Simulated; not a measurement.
# Stress against strain in GaN

```
CELL_PARAMETERS angstrom
0.00000 1.99250 1.99250
1.99250 0.00000 1.99250
1.99250 1.99250 0.00000
ATOMIC_POSITIONS crystal
Ga 0.50000 0.50000 0.50000
N 0.00000 0.00000 0.00000
```

Atom numbers follow the list: Ga1, N2.

Conventional cell: a = 3.985 Å, b = 3.985 Å, c = 3.985 Å, α = 90.00°, β = 90.00°, γ = 90.00°. Around Ga (atom 1) lie 6 N at 1.99 Å. N (atom 2) has 6 Ga at 1.99 Å as nearest neighbours.

The geometry is COD entry 1536825, unchecked; take it as a test cell.

Level of theory: DFT, PBEsol, all-electron LAPW, scalar-relativistic.

Numerical set-up: a Γ-centred 13×13×13 k mesh, Fermi–Dirac smearing of 0.02 eV, basis error target 1 meV/atom, no spin polarisation.

The strain is applied along the Cartesian axes of the cell as listed (the other components stay zero). Fractional coordinates are held (clamped ions).

σ is the change of stress from the unstrained cell, whose pressure is 58.8 GPa (positive in compression); in σ tension is positive, so slopes are stress–strain coefficients at that pressure.

Only quantities that a quadratic follows smoothly over the whole series are listed; rougher ones are left out.

```csv
εzz,σzz (GPa),σxx (GPa)
-0.0300,-28.01,-9.85
-0.0200,-17.80,-6.40
-0.0100,-8.49,-3.12
0.0000,0.00,0.00
0.0200,14.77,5.78
0.0300,21.17,8.45
```

**Question.** Fit the series and read off the stiffness at zero strain.

**Answer.** Least-squares fits y = p0 + p1 x + p2 x² to the rows give σzz (GPa): p1 = 818, p2 = -3800; σxx (GPa): p1 = 305, p2 = -780. So C11 = 818 GPa and C12 = 305 GPa, which gives B = (C11 + 2 C12)/3 = 476 GPa.

**Question.** One run, at εzz = 0.0100, is withheld. Predict its row.

**Answer.** The fits give 7.82, 2.97; the run gave 7.73, 2.96.

Cost: 7 timed runs behind this (inputs of 2 atoms) needed 14 to 16 s of wall time each (median 14 s), on one thread of Arm Neoverse V2 or Intel Xeon 6975P-C (Granite Rapids). Launch command: `dft run input.yaml --threads 1 --pin off --max-ram 3072MiB --backend cpu --events-out ev --progress --plain --runs-dir out`. The hosts were shared, and the program was a development build.
